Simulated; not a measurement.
# What a change of settings does to a run on K$_{3}$Sb

The cell comes from COD entry 1539468, which wasn't checked; take it as a given geometry. The listed cell was then made from it by scaling, straining or moving an atom.

First run: DFT, LDA, all-electron LAPW, scalar-relativistic.

Command: `dft run input.yaml --threads 1 --pin off --max-ram 3072MiB --backend cpu --events-out ev --progress --plain --runs-dir out` The run took 33 s on 1 thread of Arm Neoverse V2 (shared host).

```yaml
crystal:
  lattice:
    - [0.0, 4.3568477145, 4.3568477145]
    - [4.3568477145, 0.0, 4.3568477145]
    - [4.3568477145, 4.3568477145, 0.0]
  atoms:
    - { symbol: K, position: [0.5, 0.5, 0.5] }
    - { symbol: K, position: [0.75, 0.75, 0.75] }
    - { symbol: K, position: [0.25, 0.25, 0.25] }
    - { symbol: Sb, position: [0.0, 0.0, 0.0] }
kpoints:
  mp_grid: { grid: [7, 7, 7] }
scf:
  occupations: { method: fermi_dirac, width: 0.05 }
hamiltonian:
  xc: lda
  pseudopotentials: { kind: all_electron, lapw: { basis_error: 0.001 } }
output:
  forces: true
  stress: true
relax:
  f_tol: 0.005
  max_steps: 80
  cell: {}
```

Result: converged; relaxed volume 34.354 Å³/atom; 29 SCF iterations in all.

No spin–orbit coupling, which matters for the heavy atoms here.

The input is then changed:

```diff
@@ -10,5 +10,5 @@
     - { symbol: Sb, position: [0.0, 0.0, 0.0] }
 kpoints:
-  mp_grid: { grid: [7, 7, 7] }
+  mp_grid: { grid: [10, 10, 10] }
 scf:
   occupations: { method: fermi_dirac, width: 0.05 }
@@ -20,6 +20,7 @@
   stress: true
 relax:
-  f_tol: 0.005
+  f_tol: 0.1
   max_steps: 80
   cell: {}
+  max_displacement: 0.3
```

Q: What does the second run give?

A: It converged; energy at zero smearing 0.0 meV/atom from the first run; relaxed volume 34.356 Å³/atom; 29 SCF iterations in all.
